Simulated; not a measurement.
## Settings and field gradients in AlHO2

Cell: a COD entry whose atoms were relaxed with PBE, the cell held.

```yaml
crystal:
  lattice:
    - [9.33600, 0.00000, 0.00000]
    - [0.00000, 2.81800, 0.00000]
    - [0.00000, 0.00000, 4.32800]
  atoms:
    - { symbol: Al, position: [0.85836, 0.25000, 0.04876] }
    - { symbol: Al, position: [0.14164, 0.75000, 0.95124] }
    - { symbol: Al, position: [0.64164, 0.75000, 0.54876] }
    - { symbol: Al, position: [0.35836, 0.25000, 0.45124] }
    - { symbol: H, position: [0.09448, 0.25000, 0.42135] }
    - { symbol: H, position: [0.90552, 0.75000, 0.57865] }
    - { symbol: H, position: [0.40552, 0.75000, 0.92135] }
    - { symbol: H, position: [0.59448, 0.25000, 0.07865] }
    - { symbol: O, position: [0.19595, 0.25000, 0.69937] }
    - { symbol: O, position: [0.80405, 0.75000, 0.30063] }
    - { symbol: O, position: [0.30405, 0.75000, 0.19937] }
    - { symbol: O, position: [0.69595, 0.25000, 0.80063] }
    - { symbol: O, position: [0.05487, 0.25000, 0.20092] }
    - { symbol: O, position: [0.94513, 0.75000, 0.79908] }
    - { symbol: O, position: [0.44513, 0.75000, 0.70092] }
    - { symbol: O, position: [0.55487, 0.25000, 0.29908] }
```

Atoms are numbered from 1 in the order listed; like atoms form one site, named after its first atom.

Reference run. Method: Kohn–Sham DFT, PBE, plane waves and PAW, scalar-relativistic, 420 eV cutoff, Γ-centred 3×7×5 k-points, Fermi–Dirac smearing 0.02 eV.

It gives V_zz (10²¹ V/m²) O13 7.32 (η 0.11), H 2.12 (η 0.02), Al 0.63 (η 0.73), among others. Each of these runs changes the input as listed (caps on SCF iterations aside):

A. scf.mixing.algorithm: not typed → msr1; scf.mixing.beta: not typed → 0.3; scf.mixing.ndim: not typed → 16
B. hamiltonian.pseudopotentials: {kind: paw} → {kind: paw, source: jth}; kpoints.mp_grid.shift: not typed → [0.5, 0.5, 0.5]; basis.ecutrho_ratio: not typed → 6

**Question.** How does each run end, and how far do the gradients move?

**Answer.** 

```csv
run,O13 V_zz (η),H V_zz (η),Al V_zz (η),"largest change of a gradient tensor, all atoms",note
A,7.32 (0.11),2.12 (0.02),0.63 (0.73),0.00,converged
B,7.16 (0.11),2.07 (0.03),0.72 (0.86),0.16,converged; another set of PAW files; cutoff taken 1380 eV
```

Run B moves them most, on O13 (V_zz from 7.32 to 7.16); against its own size the tensor moves most on Al among sites above 0.3 (by 0.12, V_zz from 0.63 to 0.72).

Run B changes hamiltonian.pseudopotentials, kpoints.mp_grid.shift, basis.ecutrho_ratio together, so the table can't tell their shares apart.

On the reference run: At this cell the PBE pressure is 11 GPa, so with PBE the cell would grow if it were relaxed. The entry's cell may itself be off. The entry's hydrogen positions were far off; the other atoms hardly move on relaxation.

Timing: 3 timed runs behind this (inputs of 16 atoms) took 12 to 70 s of wall time each, on one thread of Arm Neoverse V1. Launch command: `dft run input.yaml --threads 1 --pin off --max-ram 2560MiB --backend cpu --events-out ev --progress --plain --runs-dir out`. The hosts were shared with other jobs. The program was a development build.
